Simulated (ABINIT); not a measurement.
# SiO2 (P3_221) in ABINIT: further runs

One crystal, SiO2, is run at these levels: PBE, LDA; tasks: band structure.

Program: ABINIT 10.8.3 (patched build). These are calculated values, not measurements. Logs are shortened: lines on timing, memory, paths and dates and some standing lists are left out, and cuts for length are marked. The log counts tension as positive stress, the text compression.

## (1) The structure

It takes space group P3_221 (No. 154, trigonal). Conventional cell: a = 4.917 Å, b = 4.917 Å, c = 5.432 Å, α = 90.00°, β = 90.00°, γ = 120.00°. Si (site symmetry 2) is surrounded by 4 O at 1.61 to 1.62 Å. O (site symmetry 1) has 2 Si at 1.61 to 1.62 Å as nearest neighbours.

The cell comes from a database or a generator and needn't be the stable form of this composition.

## (2) Band structure, PBE

The input, run.abi:

```
# Datasets: ground state, then fixed potential
ndtset 2

# Pseudopotentials
pp_dirpath "./"
pseudos "Si.GGA_PBE-JTH.xml, O.GGA_PBE-JTH.xml"

# Structure
acell 9.2909477319 9.2909477319 10.2642841343
rprim
     1.0000000000     0.0000000000     0.0000000000
    -0.5000000000     0.8660254038     0.0000000000
     0.0000000000     0.0000000000     1.0000000000
ntypat 2
znucl 14 8
natom 9
typat 1 1 1 2 2 2 2 2 2
xred
     0.4687982300     0.0000000000     0.6666666667
     0.5312017700     0.5312017700     0.0000000000
     0.0000000000     0.4687982300     0.3333333333
     0.7314397900     0.1445383600     0.4521804000
     0.8554616400     0.5869014300     0.1188470667
     0.4130985700     0.2685602100     0.7855137333
     0.2685602100     0.4130985700     0.2144862667
     0.5869014300     0.8554616400     0.8811529333
     0.1445383600     0.7314397900     0.5478196000

# Plane-wave basis
ecut 23.0
pawecutdg 45.0
pawxcdev 0
pawovlp 30

# Exchange and correlation
ixc 11

# Bands and occupations
occopt 3
tsmear 0.05 eV

# SCF cycle
nstep 100

# Output
iomode 3
prtwf 0
prteig 0
prtebands 0
prtden1 1

# Dataset 1
kptopt1 1
ngkpt1 6 6 5
nshiftk1 1
shiftk1 0.0 0.0 0.0
nband1 30
tolvrs1 1.0e-9

# Dataset 2: bands along G-M-K-G-A-L-H-A
iscf2 -2
getden2 1
nband2 36
nbdbuf2 4
tolwfr2 1.0e-11
kptopt2 -7
ndivsm2 5
prteig2 1
prtvol2 -3
kptbounds2
     0.0000000000     0.0000000000     0.0000000000
     0.5000000000     0.0000000000     0.0000000000
     0.3333333333     0.3333333333     0.0000000000
     0.0000000000     0.0000000000     0.0000000000
     0.0000000000     0.0000000000     0.5000000000
     0.5000000000     0.0000000000     0.5000000000
     0.3333333333     0.3333333333     0.5000000000
     0.0000000000     0.0000000000     0.5000000000
```

Potentials or basis: JTH PAW PBE v2.0.

Started as:

```sh
$ abinit run.abi > log 2>&1
```

run.abo:

```text
.Version 10.8.3 of ABINIT
 DATASET    1 : space group P3_2 2 1 (#154); Bravais hP (primitive hexag.)
================================================================================
 Values of the parameters that define the memory need for DATASET  1.
     intxc =       0    ionmov =       0      iscf =      17    lmnmax =       8
     lnmax =       4     mgfft =      48  mpssoang =       2    mqgrid =    3100
     natom =       9  nloc_mem =       2    nspden =       1   nspinor =       1
    nsppol =       1      nsym =       6    n1xccc =       1    ntypat =       2
    occopt =       3   xclevel =       2
       mpw =        4074          nfft =       97200          nkpt =          27
 PAW method is used; the additional fine FFT grid is defined by:
   mgfftf=        64    nfftf =    230400
================================================================================
================================================================================

 DATASET    2 : space group P3_2 2 1 (#154); Bravais hP (primitive hexag.)
================================================================================
 Values of the parameters that define the memory need for DATASET  2.
     intxc =       0    ionmov =       0      iscf =      -2    lmnmax =       8
     lnmax =       4     mgfft =      48  mpssoang =       2    mqgrid =    3100
     natom =       9  nloc_mem =       2    nspden =       1   nspinor =       1
    nsppol =       1      nsym =       6    n1xccc =       1    ntypat =       2
    occopt =       3   xclevel =       2
       mpw =        4068          nfft =       97200          nkpt =          56
 PAW method is used; the additional fine FFT grid is defined by:
   mgfftf=        64    nfftf =    230400
================================================================================
================================================================================

--------------------------------------------------------------------------------
------------- Echo of variables that govern the present computation ------------
--------------------------------------------------------------------------------
 -outvars: echo values of preprocessed input variables --------
            acell      9.2909477319E+00  9.2909477319E+00  1.0264284134E+01 Bohr
              amu      2.80855000E+01  1.59994000E+01
             ecut      2.30000000E+01 Hartree
           getden1          0
           getden2          1
             iscf1         17
             iscf2         -2
              ixc          11
           jdtset        1    2
[... 1127 lines left out ...]
   0.25511    0.37854    0.37854    0.39510    0.39510    0.43914    0.46502    0.48682
   0.50146    0.50147    0.52360    0.52360
 kpt#   2, nband= 36, wtk=  1.00000, kpt=  0.0556  0.0000  0.0000 (reduced coord)
  -0.67582   -0.62093   -0.62052   -0.59669   -0.59567   -0.59557   -0.26577   -0.26482
  -0.16167   -0.16039   -0.15435   -0.15305   -0.07043   -0.06934   -0.06047   -0.05133
  -0.01758   -0.01643   -0.01546    0.00031    0.00062    0.01182    0.02639    0.02649
   0.25696    0.37833    0.37873    0.39500    0.39578    0.44014    0.46327    0.48587
   0.49942    0.50005    0.52556    0.52640
 kpt#   3, nband= 36, wtk=  1.00000, kpt=  0.1111  0.0000  0.0000 (reduced coord)
  -0.67482   -0.62202   -0.62036   -0.59710   -0.59590   -0.59558   -0.26624   -0.26252
  -0.16207   -0.16032   -0.15602   -0.15110   -0.07236   -0.06861   -0.06008   -0.04886
  -0.02111   -0.01680   -0.01570   -0.00048    0.00066    0.01052    0.02714    0.02764
   0.26234    0.37783    0.37920    0.39511    0.39771    0.44238    0.45844    0.48315
[... 305 lines left out ...]
   0.33009    0.33117    0.37257    0.39477    0.39495    0.42827    0.45309    0.46194
   0.47497    0.50921    0.51017    0.53880
 kpt#  55, nband= 36, wtk=  1.00000, kpt=  0.0333  0.0333  0.5000 (reduced coord)
  -0.65910   -0.65883   -0.59755   -0.59699   -0.59637   -0.59488   -0.30473   -0.19342
  -0.19264   -0.16670   -0.16663   -0.13271   -0.06262   -0.06241   -0.05853   -0.03678
  -0.03642   -0.02748   -0.02720   -0.01755   -0.00584    0.02878    0.02911    0.03363
   0.32768    0.32795    0.37038    0.39408    0.39412    0.42925    0.45894    0.46261
   0.47097    0.51387    0.51398    0.54197
 kpt#  56, nband= 36, wtk=  1.00000, kpt=  0.0000  0.0000  0.5000 (reduced coord)
  -0.65921   -0.65920   -0.59749   -0.59636   -0.59636   -0.59480   -0.30567   -0.19234
  -0.19234   -0.16734   -0.16733   -0.13246   -0.06171   -0.06170   -0.05886   -0.03555
  -0.03554   -0.02882   -0.02882   -0.01811   -0.00620    0.02939    0.02939    0.03385
   0.32686    0.32686    0.36961    0.39385    0.39385    0.42967    0.46282    0.46282
   0.46769    0.51544    0.51544    0.54324

== END DATASET(S) ==============================================================
================================================================================

 -outvars: echo values of variables after computation  --------
            acell      9.2909477319E+00  9.2909477319E+00  1.0264284134E+01 Bohr
           etotal1    -1.0932113535E+02
            fcart1     7.1578353147E-04 -9.4256387097E-20  2.4112243876E-20
                      -3.5789176573E-04 -6.1988672185E-04  2.4093381611E-20
                      -3.5789176573E-04  6.1988672185E-04  2.4093381611E-20
                       1.5019242325E-03 -1.8085961813E-03 -1.5186050276E-03
                       8.1532812198E-04  2.2050026305E-03 -1.5186050276E-03
                      -2.3172523545E-03 -3.9640644922E-04 -1.5186050276E-03
                       8.1532812198E-04 -2.2050026305E-03  1.5186050276E-03
                       1.5019242325E-03  1.8085961813E-03  1.5186050276E-03
                      -2.3172523545E-03  3.9640644922E-04  1.5186050276E-03
            rprim      1.0000000000E+00  0.0000000000E+00  0.0000000000E+00
                      -5.0000000000E-01  8.6602540380E-01  0.0000000000E+00
                       0.0000000000E+00  0.0000000000E+00  1.0000000000E+00
           strten1    -1.2411815352E-04 -1.2411815364E-04 -1.1741045877E-04
                       0.0000000000E+00  0.0000000000E+00  0.0000000000E+00
           xangst      2.3048735962E+00 -7.8786310024E-17  3.6210834976E+00
                       1.3058421039E+00  2.2617848707E+00 -5.0252628414E-17
                      -1.1524367981E+00  1.9960790869E+00  1.8105417488E+00
                       3.2408504068E+00  6.1542467353E-01  2.4560744766E+00
                       2.7631591993E+00  2.4989464455E+00  6.4553272777E-01
                       1.3708271000E+00  1.1434928386E+00  4.2666162254E+00
                       3.0488029725E-01  1.7589175121E+00  1.1650090210E+00
                       7.8257150478E-01  3.6424392840E+00  4.7860925187E+00
                      -1.0874518020E+00  3.1143711190E+00  2.9755507698E+00
             xred      4.6879823000E-01 -1.8503717077E-17  6.6666666667E-01
                       5.3120177000E-01  5.3120177000E-01 -9.2518585385E-18
                      -1.1510383856E-17  4.6879823000E-01  3.3333333333E-01
                       7.3143979000E-01  1.4453836000E-01  4.5218040000E-01
                       8.5546164000E-01  5.8690143000E-01  1.1884706667E-01
                       4.1309857000E-01  2.6856021000E-01  7.8551373333E-01
                       2.6856021000E-01  4.1309857000E-01  2.1448626667E-01
                       5.8690143000E-01  8.5546164000E-01  8.8115293333E-01
                       1.4453836000E-01  7.3143979000E-01  5.4781960000E-01
 Calculation completed.
```

It took 8.7 min on 1 thread of Arm Neoverse V2, shared host; peak memory 0.28 GiB.

Results:

| Property | Result |
| --- | --- |
| Free energy | -2974.7796 eV |
| Pressure | 3.6 GPa |
| Largest force | 0.144 eV/Å |
| Band gap on the k mesh | 5.93 eV, indirect (least direct gap 6.23 eV) |
| Band gap along the path | 5.93 eV, indirect (least direct gap 6.22 eV) |

Forces on the atoms (eV/Å):
```
Si   0.037  0.000  0.000
Si  -0.018 -0.032  0.000
Si  -0.018  0.032  0.000
O    0.077 -0.093 -0.078
O    0.042  0.113 -0.078
O   -0.119 -0.020 -0.078
O    0.042 -0.113  0.078
O    0.077  0.093  0.078
O   -0.119  0.020  0.078
```

Levels at the corners of the path, in eV from the valence-band top:
```
point  band 21  band 22  band 23  band 24  band 25  band 26  band 27  band 28
    Γ    -1.00    -0.68    -0.30    -0.30     5.93     9.29     9.29     9.74
    M    -1.01    -0.76    -0.27    -0.03     8.19     8.95     9.65     9.70
    K    -1.20    -0.43    -0.43     0.00     8.86     8.86     9.37    10.40
    Γ    -1.00    -0.68    -0.30    -0.30     5.93     9.29     9.29     9.74
    A    -1.18    -0.21    -0.21    -0.09     7.88     7.88     9.05     9.71
    L    -0.87    -0.83    -0.59    -0.18     8.79     9.29     9.66     9.83
    H    -0.92    -0.75    -0.57    -0.57     8.86     9.75     9.75    10.05
    A    -1.18    -0.21    -0.21    -0.09     7.88     7.88     9.05     9.71
```

Caveat: the atomic spheres overlap.

## (3) Band structure, LDA

Changes to run.abi since step 2:

```diff
@@ -5,3 +5,3 @@
 pp_dirpath "./"
-pseudos "Si.GGA_PBE-JTH.xml, O.GGA_PBE-JTH.xml"
+pseudos "Si.LDA_PW-JTH.xml, O.LDA_PW-JTH.xml"
 
@@ -31,3 +31,2 @@
 pawecutdg 45.0
-pawxcdev 0
 pawovlp 30
@@ -35,3 +34,3 @@
 # Exchange and correlation
-ixc 11
+ixc 7
```

Potentials or basis: JTH PAW LDA v2.0.

Started as:

```sh
$ abinit run.abi > log 2>&1
```

run.abo:

```text
.Version 10.8.3 of ABINIT
 DATASET    1 : space group P3_2 2 1 (#154); Bravais hP (primitive hexag.)
================================================================================
 Values of the parameters that define the memory need for DATASET  1.
     intxc =       0    ionmov =       0      iscf =      17    lmnmax =       8
     lnmax =       4     mgfft =      48  mpssoang =       2    mqgrid =    3100
     natom =       9  nloc_mem =       2    nspden =       1   nspinor =       1
    nsppol =       1      nsym =       6    n1xccc =       1    ntypat =       2
    occopt =       3   xclevel =       1
       mpw =        4074          nfft =       97200          nkpt =          27
 PAW method is used; the additional fine FFT grid is defined by:
   mgfftf=        64    nfftf =    230400
================================================================================
================================================================================

 DATASET    2 : space group P3_2 2 1 (#154); Bravais hP (primitive hexag.)
================================================================================
 Values of the parameters that define the memory need for DATASET  2.
     intxc =       0    ionmov =       0      iscf =      -2    lmnmax =       8
     lnmax =       4     mgfft =      48  mpssoang =       2    mqgrid =    3100
     natom =       9  nloc_mem =       2    nspden =       1   nspinor =       1
    nsppol =       1      nsym =       6    n1xccc =       1    ntypat =       2
    occopt =       3   xclevel =       1
[... 1481 lines left out ...]
           etotal1    -1.0942745605E+02
            fcart1     4.6716117182E-04  8.9094903743E-20 -2.8118580730E-23
                      -2.3358058591E-04 -4.0457344245E-04 -0.0000000000E+00
                      -2.3358058591E-04  4.0457344245E-04 -0.0000000000E+00
                      -1.1870687040E-03  2.4763254191E-03  1.1542491417E-03
                      -1.5510263690E-03 -2.2661943632E-03  1.1542491417E-03
                       2.7380950730E-03 -2.1013105584E-04  1.1542491417E-03
                      -1.5510263690E-03  2.2661943632E-03 -1.1542491417E-03
                      -1.1870687040E-03 -2.4763254191E-03 -1.1542491417E-03
                       2.7380950730E-03  2.1013105584E-04 -1.1542491417E-03
            rprim      1.0000000000E+00  0.0000000000E+00  0.0000000000E+00
                      -5.0000000000E-01  8.6602540380E-01  0.0000000000E+00
                       0.0000000000E+00  0.0000000000E+00  1.0000000000E+00
           strten1     1.0641375946E-04  1.0641375935E-04  1.1721889549E-04
                       0.0000000000E+00  0.0000000000E+00  0.0000000000E+00
           xangst      2.3048735962E+00 -7.8786310024E-17  3.6210834976E+00
                       1.3058421039E+00  2.2617848707E+00 -5.0252628414E-17
                      -1.1524367981E+00  1.9960790869E+00  1.8105417488E+00
                       3.2408504068E+00  6.1542467353E-01  2.4560744766E+00
                       2.7631591993E+00  2.4989464455E+00  6.4553272777E-01
                       1.3708271000E+00  1.1434928386E+00  4.2666162254E+00
                       3.0488029725E-01  1.7589175121E+00  1.1650090210E+00
                       7.8257150478E-01  3.6424392840E+00  4.7860925187E+00
                      -1.0874518020E+00  3.1143711190E+00  2.9755507698E+00
             xred      4.6879823000E-01 -1.8503717077E-17  6.6666666667E-01
                       5.3120177000E-01  5.3120177000E-01 -9.2518585385E-18
                      -1.1510383856E-17  4.6879823000E-01  3.3333333333E-01
                       7.3143979000E-01  1.4453836000E-01  4.5218040000E-01
                       8.5546164000E-01  5.8690143000E-01  1.1884706667E-01
                       4.1309857000E-01  2.6856021000E-01  7.8551373333E-01
                       2.6856021000E-01  4.1309857000E-01  2.1448626667E-01
                       5.8690143000E-01  8.5546164000E-01  8.8115293333E-01
                       1.4453836000E-01  7.3143979000E-01  5.4781960000E-01
 Calculation completed.
```

It took 7.4 min on 1 thread of Arm Neoverse V2, shared host; peak memory 0.23 GiB.

Results:

| Quantity | Value |
| --- | --- |
| Free energy | -2977.6728 eV |
| Pressure | -3.2 GPa |
| Largest force | 0.153 eV/Å |
| Band gap on the k mesh | 5.68 eV, indirect (least direct gap 6.00 eV) |
| Band gap along the path | 5.68 eV, indirect (least direct gap 5.98 eV) |

Forces on the atoms (eV/Å):
```
Si   0.024  0.000  0.000
Si  -0.012 -0.021  0.000
Si  -0.012  0.021  0.000
O   -0.061  0.127  0.059
O   -0.080 -0.117  0.059
O    0.141 -0.011  0.059
O   -0.080  0.117 -0.059
O   -0.061 -0.127 -0.059
O    0.141  0.011 -0.059
```

Stress tensor (GPa, compression positive):
```
-3.13  0.00  0.00
 0.00 -3.13  0.00
 0.00  0.00 -3.45
```

Levels at the corners of the path, in eV from the valence-band top:
```
point  band 22  band 23  band 24  band 25  band 26  band 27
    Γ    -0.68    -0.32    -0.32     5.68     8.99     8.99
    M    -0.77    -0.27    -0.03     7.95     8.69     9.39
    K    -0.43    -0.43     0.00     8.60     8.60     9.11
    Γ    -0.68    -0.32    -0.32     5.68     8.99     8.99
    A    -0.21    -0.21    -0.09     7.63     7.63     8.68
    L    -0.84    -0.60    -0.18     8.62     9.08     9.32
    H    -0.77    -0.58    -0.58     8.72     9.44     9.44
    A    -0.21    -0.21    -0.09     7.63     7.63     8.68
```

Caveat: the atomic spheres overlap.
